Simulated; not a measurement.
Sr4As2O (I4/mmm) from a database structure, relaxed with r2SCAN. Space group I4/mmm (No. 139), tetragonal; a = 4.848 Å, c = 16.356 Å in the conventional setting, 27.45 Å³ an atom. Sr is surrounded by 1 O at 2.83 Å and 5 As at 3.12–3.48 Å; Sr is surrounded by 2 O at 2.42 Å and 4 As at 3.29 Å; As is surrounded by 9 Sr at 3.12–3.48 Å; O is surrounded by 6 Sr at 2.42–2.83 Å.

```xyz
7
Lattice="-2.4238 2.4238 8.1782 2.4238 -2.4238 8.1782 2.4238 2.4238 -8.1782" Properties=species:S:1:pos:R:3 pbc="T T T"
Sr    0.0000    0.0000   11.0115
Sr    0.0000    0.0000    5.3450
Sr    0.0000    2.4238    0.0000
Sr    2.4238    0.0000    0.0000
As    0.0000    0.0000   14.1312
As    0.0000    0.0000    2.2253
O     0.0000    0.0000    8.1782
```

The questions ask for values computed with an electronic-structure code on this geometry. (Simulation; no magnetic order is allowed.)

Given (8×8×8 mesh): The PBE gap is indirect, 1.19 eV (Γ to M), below the direct gap of 1.24 eV at M.

(1) Estimate the gap with PBE+SOC on 8×8×8.

(2) How does the gap change from PBE to r2SCAN (8×8×8)?

(3) How does the gap change from PBE to HSE06 (4×4×4)?

(4) Roughly how does the cost of the HSE06 run (4×4×4) compare with r2SCAN's (8×8×8)?

(5) What do these levels agree on?

Results:

(1) The PBE+SOC gap is indirect, 1.11 eV (Γ to M), below the direct gap of 1.16 eV at M. The gap differs by -0.08 eV from PBE's.

(2) r2SCAN gives an indirect gap of 1.56 eV, from Γ to M; the least direct gap is 1.63 eV at M. The gap differs by +0.37 eV from PBE's.

(3) The HSE06 gap is indirect, 1.85 eV (Γ to M), below the direct gap of 1.92 eV at M. The gap differs by +0.66 eV from PBE's.

(4) About 8 times as much (13 core-minutes against 100 core-seconds, on 4 threads of Arm Neoverse V1 (shared host)).

(5) r2SCAN covers 57 % of the step from PBE to HSE06, while HSE06 needs about 8 times r2SCAN's rough cost (on a coarser mesh). For gaps to 0.1 eV, spin-orbit coupling (up to 0.08 eV here) is at the margin. Among these functionals the gap stays indirect.

Only the levels marked +SOC include spin-orbit coupling.
